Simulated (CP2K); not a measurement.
Crystal: ZrO2.

```
Zr O
1.0
     3.59610    0.00000    0.00000
     0.00000    3.59610    0.00000
     0.00000    0.00000    5.17700
Zr O
2 4
Cartesian
  3.5577 3.5870 0.0307
  1.7596 1.7890 2.6192
  3.5577 1.7890 1.0816
  3.5577 1.7890 3.6701
  1.9901 0.0453 1.3840
  1.7596 3.5870 4.1568
```

The cell isn't the ideal one: atom 5 moved 0.30 Å.

Base run:

* Program: CP2K 2026.2
* Functional: LDA
* Potentials or basis: POTENTIAL_UZH Zr GTH-PBE-q12, O GTH-PBE-q6; DZVP-MOLOPT-PBE-GTH basis
* Density cutoff: 11565 eV
* k mesh: 7 × 7 × 5
* Occupations: fermi-dirac, width 0.05 eV
* Spin: no spin polarisation

Its results: band gap on the k mesh 3.76 eV, indirect (least direct gap 3.91 eV); pressure -1.2 GPa.

Q: After a change of settings the same cell gave: band gap on the k mesh 4.36 eV, indirect (least direct gap 4.51 eV); pressure 5.8 GPa. Which change was it?
A. functional from LDA to OLYP
B. functional from LDA to PBEsol
C. functional from LDA to vdW-DF2
D. functional from LDA to r2SCAN

A: D.

r2SCAN gives the wider gap, since meta-GGAs in the generalised Kohn-Sham scheme recover part of the derivative discontinuity.

Caveats: the potentials were made for another functional, which shifts forces and pressure; an odd mesh through Γ misses points on the zone boundary, where band edges often lie; the basis of atomic orbitals isn't converged, which shifts pressures, moduli and gaps.

Timing: 7 timed runs behind this (inputs of 6 atoms) took 2 to 4.7 min of wall time each (median 2.1 min), on one thread of Arm Neoverse V1. Launch command: `OMP_NUM_THREADS=1 cp2k.psmp -i zro2_charges.inp -o zro2_charges.out`. The hosts were shared, so the times are rough.
